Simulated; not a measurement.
The system is NaCN.

```
Na N C
1.0
    -1.84283    2.80521    2.41487
     1.84283   -2.80521    2.41487
     1.84283    2.80521   -2.41487
Na N C
1 1 1
Cartesian
  0.0000 0.0000 0.0551
  1.8428 0.0000 1.7988
  0.0000 2.8052 0.5609
```

The cell comes from a database or a generator and needn't be the stable form of this composition.

| Quantity | Value |
| --- | --- |
| Program | unnamed code |
| Task | single point |
| Functional | PBE |
| Potentials or basis | built-in PAW |
| Cutoff | 420 eV (not typed: the program's choice for these potentials) |
| k mesh | 9 × 9 × 9 |
| Occupations | fermi-dirac, width 0.05 eV |
| Spin | no spin polarisation |

On this cell: pressure 0.0 GPa; largest force 0.219 eV/Å; band gap on the k mesh 5.32 eV, indirect (least direct gap 5.34 eV).

The same run follows on a disturbed copy (atoms moved at random, drawn with an rms of 0.05 Å):

```
CELL_PARAMETERS angstrom
-1.84283 2.80521 2.41487
1.84283 -2.80521 2.41487
1.84283 2.80521 -2.41487
ATOMIC_POSITIONS crystal
Na 0.00952 0.02742 0.01254
N 0.35789 0.86620 0.49790
C 0.60508 0.11620 0.50017
```

Problem. What changes?

Solution. The energy moves by +6.7 meV/atom; pressure -2.1 GPa; largest force 1.976 eV/Å; band gap on the k mesh 5.17 eV, indirect (least direct gap 5.20 eV).

Forces in eV/Å, atoms in the order of the input:
```
Na  -0.058 -0.012 -0.007
N    0.058 -0.002  1.975
C    0.001  0.015 -1.968
```

Stress tensor (GPa, compression positive):
```
 0.12  0.00  0.03
 0.00  0.16  0.02
 0.03  0.02 -6.67
```

Caveats: odd divisions of the mesh miss points on the zone boundary, where band edges often lie, so the gap on the mesh can be too wide.

A k mesh can miss the band edges.

Cost: of two timed runs behind this (PBE single point; inputs of 3 atoms), the shorter took 9.2 s of wall time and the longer 17 s, on 2 threads of Intel Xeon at 2.5 GHz (Skylake/Cascade Lake). Launch command: `dft run input.yaml --threads 2 --pin off --max-ram 5120MiB --backend cpu --events-out ev --progress --plain --runs-dir out`. The hosts were shared with other jobs. The program was a development build.
